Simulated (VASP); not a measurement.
# WS2 in VASP: settings compared, part 2 of 2

VASP 6.6.1.

### Step 3. Phonons, LDA

This run uses another cell than the first one, of 38.68 Å³/atom, 0.982 times its volume.

The input, POSCAR:

```
WS2
1.0
    3.1289643067      0.0000000000      0.0000000000
   -1.5644821533      2.7097625732      0.0000000000
    0.0000000000      0.0000000000     27.3750000000
  S               W
     4     2
Direct
     0.3333333300000021    0.6666666699999979    0.3317651155258574
     0.3333333300000021    0.6666666699999979    0.4459308685505012
     0.6666666699999979    0.3333333300000021    0.5540691314494988
     0.6666666699999979    0.3333333300000021    0.6682348844741427
     0.6666666699999979    0.3333333300000021    0.3887981192753311
     0.3333333300000021    0.6666666699999979    0.6112018807246689
```

The input, INCAR.step1:

```
  PREC = Accurate
  ENCUT = 600
  EDIFF = 1E-8
  ISMEAR = 0
  SIGMA = 0.03
  LREAL = False
  LASPH = True
  NELM = 80
  ALGO = Normal
  ISIF = 2
  LWAVE = False
  LCHARG = False
  LATTICE_CONSTRAINTS = .TRUE. .TRUE. .FALSE.
  KPAR = 4
  IBRION = 2
  NSW = 40
  EDIFFG = -0.002
```

The input, INCAR.step2:

```
  PREC = Accurate
  ENCUT = 600
  EDIFF = 1E-8
  ISMEAR = 0
  SIGMA = 0.03
  LREAL = False
  LASPH = True
  NELM = 80
  ALGO = Normal
  ISIF = 2
  LWAVE = False
  LCHARG = False
  LATTICE_CONSTRAINTS = .TRUE. .TRUE. .FALSE.
  KPAR = 4
  IBRION = 6
  NFREE = 2
  POTIM = 0.015
  NSW = 1
```

The input, KPOINTS:

```
Automatic mesh
0
Gamma
  12 12 1
```

Potentials or basis: VASP PAW LDA potentials, release 64 (S, W_sv).

The run is started by

```
$ cat potpaw_LDA.64/S/POTCAR potpaw_LDA.64/W_sv/POTCAR > POTCAR
$ cp INCAR.step1 INCAR
$ mpirun -np 4 vasp_std > vasp.out
$ cp CONTCAR POSCAR
$ cp INCAR.step2 INCAR
$ mpirun -np 4 vasp_std > vasp.out
```

OUTCAR:

```text
PREC = Accurate
   ENCUT = 600
   EDIFF = 1E-8
   ISMEAR = 0
   LREAL = False
   LASPH = True
   NELM = 80
   ISIF = 2
   IBRION = 6
   NFREE = 2
   POTIM = 0.015
   NSW = 1

 ion  position               nearest neighbor table
   1  0.333  0.667  0.332-   5 2.39   5 2.39   5 2.39
   2  0.333  0.667  0.446-   5 2.39   5 2.39   5 2.39
   3  0.667  0.333  0.554-   6 2.39   6 2.39   6 2.39
   4  0.667  0.333  0.668-   6 2.39   6 2.39   6 2.39
   5  0.667  0.333  0.389-   1 2.39   1 2.39   1 2.39   2 2.39   2 2.39   2 2.39
   6  0.333  0.667  0.611-   4 2.39   4 2.39   4 2.39   3 2.39   3 2.39   3 2.39

  LATTYP: Found a hexagonal cell.
 ALAT       =     3.1289643067
 C/A-ratio  =     8.7489013350

  Lattice vectors:

 A1 = (   3.1289643067,   0.0000000000,   0.0000000000)
 A2 = (  -1.5644821533,   2.7097625732,   0.0000000000)
 A3 = (   0.0000000000,   0.0000000000,  27.3750000000)
[... 1078 lines left out ...]
  free  energy   TOTEN  =       -52.4120520099 eV

  energy  without entropy=      -52.4120520099  energy(sigma->0) =      -52.41205201

 INTERNAL STRAIN TENSORS FROM DISPLACED ATOMS
 ============================================

 INTERNAL STRAIN TENSOR FOR ION    1 for displacements in x,y,z  (eV/Angst):
          X           Y           Z          XY          YZ          ZX
  --------------------------------------------------------------------------------
  x    -0.00000     0.00000    -0.00000    -3.83207     0.00000    16.39243
  y    -3.83207     3.83207    -0.00000     0.00000    16.39243     0.00000
  z    12.13549    12.13549    32.53045     0.00000    -0.00000     0.00000

 INTERNAL STRAIN TENSOR FOR ION    6 for displacements in x,y,z  (eV/Angst):
          X           Y           Z          XY          YZ          ZX
  --------------------------------------------------------------------------------
  x    -0.00000     0.00000     0.00000    -7.56431    -0.00000    -0.09938
  y    -7.56431     7.56431     0.00000     0.00000    -0.09938    -0.00000
  z     0.04440     0.04440    -0.25841     0.00000     0.00000     0.00000

 Eigenvectors and eigenvalues of the dynamical matrix
 ----------------------------------------------------

   1 f  =   13.224929 THz    83.094682 2PiTHz  441.136158 cm-1    54.693888 meV
             X         Y         Z           dx          dy          dz
     -0.000000  1.806508  9.082070    -0.000000    0.000000   -0.432974
     -0.000000  1.806508 12.207358    -0.000000    0.000000   -0.430327
      1.564482  0.903254 15.167642    -0.000000   -0.000000    0.430327
      1.564482  0.903254 18.292930    -0.000000   -0.000000    0.432974
      1.564482  0.903254 10.643349     0.000000   -0.000000    0.356865
     -0.000000  1.806508 16.731651     0.000000    0.000000   -0.356865
[... 145 lines left out ...]
  18 f/i=    0.000804 THz     0.005054 2PiTHz    0.026829 cm-1     0.003326 meV
             X         Y         Z           dx          dy          dz
     -0.000000  1.806508  9.082070     0.082635   -0.240439    0.000000
     -0.000000  1.806508 12.207358     0.082632   -0.240432    0.000000
      1.564482  0.903254 15.167642     0.082632   -0.240432    0.000000
      1.564482  0.903254 18.292930     0.082635   -0.240439    0.000000
      1.564482  0.903254 10.643349     0.197897   -0.575814    0.000000
     -0.000000  1.806508 16.731651     0.197897   -0.575814    0.000000

 ELASTIC MODULI CONTR FROM IONIC RELAXATION (kBar)
 Direction    XX          YY          ZZ          XY          YZ          ZX
 --------------------------------------------------------------------------------
 XX        -230.7708   -159.6087   -526.8435     -0.0000      3.1224      0.0000
 YY        -159.6087   -230.7708   -526.8435     -0.0000     -3.1224     -0.0000
 ZZ        -526.8435   -526.8435  -1445.3678     -0.0000      0.0000     -0.0000
 XY          -0.0000     -0.0000     -0.0000    -35.5811     -0.0000      3.1224
 YZ           3.1224     -3.1224      0.0000     -0.0000   -722.4375     -0.0000
 ZX           0.0000     -0.0000     -0.0000      3.1224     -0.0000   -722.4374
 --------------------------------------------------------------------------------
```

OUTCAR.step1:

```text
PREC = Accurate
   ENCUT = 600
   EDIFF = 1E-8
   ISMEAR = 0
   LREAL = False
   LASPH = True
   NELM = 80
   ISIF = 2
[... 879 lines left out ...]
      1.56448      0.90325     10.64335        -0.000000      0.000000      0.001856
     -0.00000      1.80651     16.73165         0.000000     -0.000000     -0.001856
 -----------------------------------------------------------------------------------
    total drift:                               -0.000000      0.000000      0.000000

  FREE ENERGIE OF THE ION-ELECTRON SYSTEM (eV)
  ---------------------------------------------------
  free  energy   TOTEN  =       -52.4158961028 eV

  energy  without entropy=      -52.4158961028  energy(sigma->0) =      -52.41589610

 reached required accuracy - stopping structural energy minimisation
```

OSZICAR.step1:

```text
N       E                     dE             d eps       ncg     rms          rms(c)
DAV:   1     0.529124508681E+03    0.52912E+03   -0.29552E+04  1410   0.163E+03
DAV:   2    -0.146345833495E+02   -0.54376E+03   -0.53365E+03  1507   0.380E+02
DAV:   3    -0.537060725011E+02   -0.39071E+02   -0.38805E+02  1455   0.991E+01
DAV:   4    -0.550276457425E+02   -0.13216E+01   -0.13183E+01  1552   0.193E+01
[... 20 lines left out ...]
DAV:  25    -0.524158959667E+02   -0.72709E-06   -0.18161E-08  1018   0.281E-04    0.121E-04
DAV:  26    -0.524158960624E+02   -0.95741E-07   -0.13970E-09   992   0.123E-04    0.124E-04
DAV:  27    -0.524158960853E+02   -0.22809E-07    0.16977E-10   925   0.596E-05    0.690E-05
DAV:  28    -0.524158961000E+02   -0.14736E-07    0.14176E-10   918   0.619E-05    0.232E-05
DAV:  29    -0.524158961028E+02   -0.28285E-08    0.40072E-10   890   0.290E-05
   1 F= -.52415896E+02 E0= -.52415896E+02  d E =-.524159E+02
```

Wall time 17 min (4 MPI ranks of Intel Xeon 6975P-C (Granite Rapids), shared host); peak memory 1.1 GiB.

What came out:

```yaml
Highest_phonon_frequency_at_Γ_LO-TO_splitting_left_out: 441 cm⁻¹
```

Phonon frequencies in cm⁻¹ (negative: imaginary):
```tsv
q point	frequencies
(0.000, 0.000, 0.000)	0 0 0 20 20 31 298 298 299 299 359 359 359 359 419 421 440 441
```

Spin-orbit coupling is left out, which matters for the levels of W.

### Step 4. Phonons, PBE+D3(BJ)

The input, POSCAR:

```
WS2
1.0
    3.1569157884      0.0000000000      0.0000000000
   -1.5784578942      2.7339692664      0.0000000000
    0.0000000000      0.0000000000     27.3750000000
  S               W
     4     2
Direct
     0.3333333300000021    0.6666666699999979    0.3313428950304503
     0.3333333300000021    0.6666666699999979    0.4464617930475996
     0.6666666699999979    0.3333333300000021    0.5535382069524003
     0.6666666699999979    0.3333333300000021    0.6686571049695498
     0.6666666699999979    0.3333333300000021    0.3889361787058061
     0.3333333300000021    0.6666666699999979    0.6110638212941938
```

The input, INCAR.step1:

```
SYSTEM = WS2
PREC = Accurate ; ENCUT = 600
EDIFF = 1E-8 ; ISMEAR = 0
SIGMA = 0.03 ; LREAL = .False.
LASPH = .True. ; NELM = 80
ALGO = Normal ; ISIF = 2
LWAVE = .False. ; LCHARG = .False.
GGA = PE ; IVDW = 12
LATTICE_CONSTRAINTS = .TRUE. .TRUE. .FALSE. ; KPAR = 4
IBRION = 2 ; NSW = 40
EDIFFG = -0.002
```

The input, INCAR.step2:

```
SYSTEM = WS2
PREC = Accurate ; ENCUT = 600
EDIFF = 1E-8 ; ISMEAR = 0
SIGMA = 0.03 ; LREAL = .False.
LASPH = .True. ; NELM = 80
ALGO = Normal ; ISIF = 2
LWAVE = .False. ; LCHARG = .False.
GGA = PE ; IVDW = 12
LATTICE_CONSTRAINTS = .TRUE. .TRUE. .FALSE. ; KPAR = 4
IBRION = 6 ; NFREE = 2
POTIM = 0.015 ; NSW = 1
```

The input, KPOINTS:

```
regular mesh
0
Gamma
  12 12 1
  0 0 0
```

Potentials or basis: VASP PAW PBE potentials, release 64 (S, W_sv).

The run is started by

```
$ cat potpaw_PBE.64/S/POTCAR potpaw_PBE.64/W_sv/POTCAR > POTCAR
$ cp INCAR.step1 INCAR
$ mpirun -np 4 vasp_std > vasp.out
$ cp CONTCAR POSCAR
$ cp INCAR.step2 INCAR
$ mpirun -np 4 vasp_std > vasp.out
```

OUTCAR:

```text
SYSTEM = WS2
   PREC = Accurate
   ENCUT = 600
   EDIFF = 1E-8
   ISMEAR = 0
   LREAL = .False.
   LASPH = .True.
   NELM = 80
   ISIF = 2
   GGA = PE
   IVDW = 12
   IBRION = 6
   NFREE = 2
   POTIM = 0.015
   NSW = 1
 IVDW          = 12

 ion  position               nearest neighbor table
   1  0.333  0.667  0.331-   5 2.41   5 2.41   5 2.41
   2  0.333  0.667  0.446-   5 2.41   5 2.41   5 2.41
   3  0.667  0.333  0.554-   6 2.41   6 2.41   6 2.41
   4  0.667  0.333  0.669-   6 2.41   6 2.41   6 2.41
   5  0.667  0.333  0.389-   2 2.41   2 2.41   2 2.41   1 2.41   1 2.41   1 2.41
   6  0.333  0.667  0.611-   3 2.41   3 2.41   3 2.41   4 2.41   4 2.41   4 2.41

  LATTYP: Found a hexagonal cell.
 ALAT       =     3.1569157884
 C/A-ratio  =     8.6714381488

  Lattice vectors:

 A1 = (   3.1569157884,   0.0000000000,   0.0000000000)
 A2 = (  -1.5784578942,   2.7339692664,   0.0000000000)
 A3 = (   0.0000000000,   0.0000000000,  27.3750000000)

Analysis of symmetry for initial positions (statically):
=====================================================================
 Subroutine PRICEL returns:
 Original cell was already a primitive cell.

 Routine SETGRP: Setting up the symmetry group for a
 hexagonal supercell.

 Subroutine GETGRP returns: Found 12 space group operations
 (whereof 12 operations were pure point group operations)
 out of a pool of 24 trial point group operations.

The static configuration has the point symmetry D_3d.

Analysis of symmetry for dynamics (positions and initial velocities):
=====================================================================
 Subroutine PRICEL returns:
[... 382 lines left out ...]
--------------------------------------- Ionic step       13  -------------------------------------------

 number of electron      51.9999999 magnetization

 Free energy of the ion-electron system (eV)
  ---------------------------------------------------
  ext. energy  EPLUGINS =         0.00000000
  ---------------------------------------------------
  free energy    TOTEN  =       -47.26148957 eV

  energy without entropy =      -47.26148957  energy(sigma->0) =      -47.26148957

 E-fermi :   0.5373     XC(G=0):  -5.2989

 val. band max:        0.3612816625   @ k =   0.0000   0.0000   0.0000
 cond. band min:       1.7419808159   @ k =   0.1667   0.1667   0.0000
 fundamental gap:      1.3806991534
 Fermi energy:         0.5372590808

 k-point     1 :       0.0000    0.0000    0.0000
  band No.  band energies     occupation
      1     -74.0287      2.00000
      2     -74.0186      2.00000
      3     -38.2828      2.00000
      4     -38.2727      2.00000
      5     -38.1070      2.00000
      6     -38.1070      2.00000
[... 672 lines left out ...]
  FREE ENERGIE OF THE ION-ELECTRON SYSTEM (eV)
  ---------------------------------------------------
  free  energy   TOTEN  =       -49.4788363554 eV

  energy  without entropy=      -49.4788363554  energy(sigma->0) =      -49.47883636

 INTERNAL STRAIN TENSORS FROM DISPLACED ATOMS
 ============================================

 INTERNAL STRAIN TENSOR FOR ION    1 for displacements in x,y,z  (eV/Angst):
          X           Y           Z          XY          YZ          ZX
  --------------------------------------------------------------------------------
  x     0.00000     0.00000     0.00000    -3.48432     0.00000    15.69209
  y    -3.48432     3.48432     0.00000     0.00000    15.69210     0.00000
  z    11.26424    11.26424    31.38716     0.00000    -0.00000     0.00000

 INTERNAL STRAIN TENSOR FOR ION    6 for displacements in x,y,z  (eV/Angst):
          X           Y           Z          XY          YZ          ZX
  --------------------------------------------------------------------------------
  x     0.00000     0.00000     0.00000    -6.99632     0.00000    -0.21365
  y    -6.99632     6.99632     0.00000     0.00000    -0.21365     0.00000
  z    -0.04135    -0.04135    -0.22868     0.00000     0.00000    -0.00000

 Eigenvectors and eigenvalues of the dynamical matrix
 ----------------------------------------------------

   1 f  =   13.053806 THz    82.019485 2PiTHz  435.428114 cm-1    53.986181 meV
             X         Y         Z           dx          dy          dz
     -0.000000  1.822646  9.070556     0.000000    0.000000   -0.359201
     -0.000000  1.822646 12.221723     0.000000    0.000000   -0.498547
      1.578458  0.911323 15.153277    -0.000000   -0.000000    0.498547
      1.578458  0.911323 18.304444    -0.000000   -0.000000    0.359201
      1.578458  0.911323 10.647050    -0.000000   -0.000000    0.349894
     -0.000000  1.822646 16.727950     0.000000    0.000000   -0.349894
[... 145 lines left out ...]
  18 f/i=    0.001125 THz     0.007072 2PiTHz    0.037542 cm-1     0.004655 meV
             X         Y         Z           dx          dy          dz
     -0.000000  1.822646  9.070556     0.198266    0.159256    0.000000
     -0.000000  1.822646 12.221723     0.198177    0.159184    0.000000
      1.578458  0.911323 15.153277     0.198177    0.159184    0.000000
      1.578458  0.911323 18.304444     0.198266    0.159256    0.000000
      1.578458  0.911323 10.647050     0.474690    0.381292    0.000000
     -0.000000  1.822646 16.727950     0.474690    0.381292    0.000000

 ELASTIC MODULI CONTR FROM IONIC RELAXATION (kBar)
 Direction    XX          YY          ZZ          XY          YZ          ZX
 --------------------------------------------------------------------------------
 XX        -205.6283   -141.6021   -482.4228     -0.0000      1.9036      0.0000
 YY        -141.6021   -205.6283   -482.4228      0.0000     -1.9036     -0.0000
 ZZ        -482.4228   -482.4228  -1386.1697      0.0000      0.0000     -0.0000
 XY          -0.0000      0.0000      0.0000    -32.0131      0.0000      1.9036
 YZ           1.9036     -1.9036      0.0000      0.0000   -690.0395     -0.0000
 ZX           0.0000     -0.0000     -0.0000      1.9036     -0.0000   -690.0395
 --------------------------------------------------------------------------------
```

OUTCAR.step1:

```text
SYSTEM = WS2
   PREC = Accurate
   ENCUT = 600
   EDIFF = 1E-8
   ISMEAR = 0
   LREAL = .False.
   LASPH = .True.
[... 943 lines left out ...]
      1.57846      0.91132     10.64705        -0.000000      0.000000     -0.001110
     -0.00000      1.82265     16.72795        -0.000000     -0.000000      0.001110
 -----------------------------------------------------------------------------------
    total drift:                                0.000000      0.000000      0.000000

  FREE ENERGIE OF THE ION-ELECTRON SYSTEM (eV)
  ---------------------------------------------------
  free  energy   TOTEN  =       -49.4825025730 eV

  energy  without entropy=      -49.4825025730  energy(sigma->0) =      -49.48250257

 reached required accuracy - stopping structural energy minimisation
```

OSZICAR.step1:

```text
N       E                     dE             d eps       ncg     rms          rms(c)
DAV:   1     0.525867623244E+03    0.52587E+03   -0.29480E+04  1434   0.162E+03
DAV:   2    -0.100206061065E+02   -0.53589E+03   -0.52574E+03  1523   0.376E+02
DAV:   3    -0.486836763968E+02   -0.38663E+02   -0.38414E+02  1479   0.980E+01
[... 27 lines left out ...]
DAV:   1    -0.472638593555E+02   -0.10978E-04   -0.10229E-04  1263   0.934E-02    0.782E-03
DAV:   2    -0.472638603776E+02   -0.10221E-05   -0.10533E-05  1283   0.200E-02    0.356E-03
DAV:   3    -0.472638604211E+02   -0.43482E-07   -0.24994E-07  1409   0.412E-03    0.223E-03
DAV:   4    -0.472638604921E+02   -0.71002E-07   -0.87494E-08  1357   0.159E-03    0.696E-04
DAV:   5    -0.472638605057E+02   -0.13642E-07   -0.44951E-08  1264   0.145E-03    0.322E-04
DAV:   6    -0.472638605102E+02   -0.44911E-08   -0.52845E-09   855   0.613E-04
   2 F= -.49482503E+02 E0= -.49482503E+02  d E =-.131496E-05
```

It took 16 min on 4 MPI ranks of AMD EPYC 9R45 (Zen 5), shared host; peak memory 1 GiB.

Results:

```
Highest phonon frequency at Γ, LO-TO splitting left out : 435 cm⁻¹
Dispersion energy per atom                              : -0.370 eV
```

Phonon frequencies in cm⁻¹ (negative: imaginary):
```tsv
q point	frequencies
(0.000, 0.000, 0.000)	0 0 0 20 20 35 291 291 292 292 350 350 350 350 411 415 432 435
```
